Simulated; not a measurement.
# Bi, one cell by several methods

```
CELL_PARAMETERS angstrom
4.65615 0.00000 0.00000
0.00000 4.65863 0.00000
-0.05936 0.00000 6.45647
ATOMIC_POSITIONS crystal
Bi 0.82632 0.25000 0.23615
Bi 0.69753 0.25000 0.73420
Bi 0.30247 0.75000 0.26580
Bi 0.17368 0.75000 0.76385
```

Atom numbers follow the list: Bi1, Bi2, Bi3, Bi4.

The cell is the one relaxed in the Materials Project (mp-567379), not relaxed further here; entries there can be hypothetical.

No spin–orbit coupling, which matters for the heavy atoms here.

All numbers are computed: DFT, r2SCAN, PAW with the program's default frozen-core files, scalar-relativistic; DFT, r2SCAN, all-electron PAW with datasets made for the crystal, scalar-relativistic; DFT, r2SCAN, all-electron LAPW, scalar-relativistic.

For PAW: a Γ-centred 7×7×5 k mesh, Fermi–Dirac smearing of 0.05 eV, cutoff 500 eV, no spin polarisation; the PAW files were made with PBE, and the program remakes their frozen cores for this functional. The crystal-made all-electron datasets (AE datasets) take a cutoff of 260 eV at this cell. LAPW targets a basis error of 1 meV/atom. The runs share mesh, smearing and spin set-up. Plane-wave (PAW) pressures include the program's estimate of the Pulay term.

Stress and pressure are positive in compression.

No spin–orbit coupling: at heavy atoms the gradients can be off by tens of per cent for that reason.

In a metal, gradients converge slowly with the k mesh: the values move by tens of per cent from one mesh to another, at times in sign, so only the comparison on one mesh counts.

Levels count from the Fermi level.

```json
{"quantity": "pressure (GPa)", "PAW": "-1.09", "AE datasets": "-1.08", "LAPW": "-1.08"}
{"quantity": "stress xx (GPa)", "PAW": "-1.37", "AE datasets": "-1.36", "LAPW": "-1.36"}
{"quantity": "stress yy (GPa)", "PAW": "-1.27", "AE datasets": "-1.25", "LAPW": "-1.25"}
{"quantity": "stress zz (GPa)", "PAW": "-0.65", "AE datasets": "-0.64", "LAPW": "-0.64"}
{"quantity": "stress xz (GPa)", "PAW": "-0.09", "AE datasets": "-0.09", "LAPW": "-0.09"}
{"quantity": "force on Bi1, z (eV/Å)", "PAW": "0.052", "AE datasets": "0.052", "LAPW": "0.052"}
{"quantity": "force on Bi2, z (eV/Å)", "PAW": "0.082", "AE datasets": "0.082", "LAPW": "0.082"}
{"quantity": "highest filled level at D (eV)", "PAW": "-0.014", "AE datasets": "-0.014", "LAPW": "-0.014"}
{"quantity": "lowest empty level at D (eV)", "PAW": "0.454", "AE datasets": "0.455", "LAPW": "0.455"}
{"quantity": "highest filled level at Z (eV)", "PAW": "-0.768", "AE datasets": "-0.767", "LAPW": "-0.767"}
{"quantity": "lowest empty level at Z (eV)", "PAW": "0.712", "AE datasets": "0.712", "LAPW": "0.712"}
{"quantity": "field gradient Vzz at Bi1 (10²¹ V/m²)", "PAW": "-5.45", "AE datasets": "-5.65", "LAPW": "–"}
{"quantity": "field gradient Vzz at Bi2 (10²¹ V/m²)", "PAW": "5.27", "AE datasets": "5.49", "LAPW": "–"}
```

PAW's pressure differs from the LAPW value by about 0.01 GPa or less.

Time and hardware: 3 timed runs behind this (inputs of 4 atoms) took 91 s to 4.7 min of wall time each, on one thread (processor not recorded). The program was a development build.
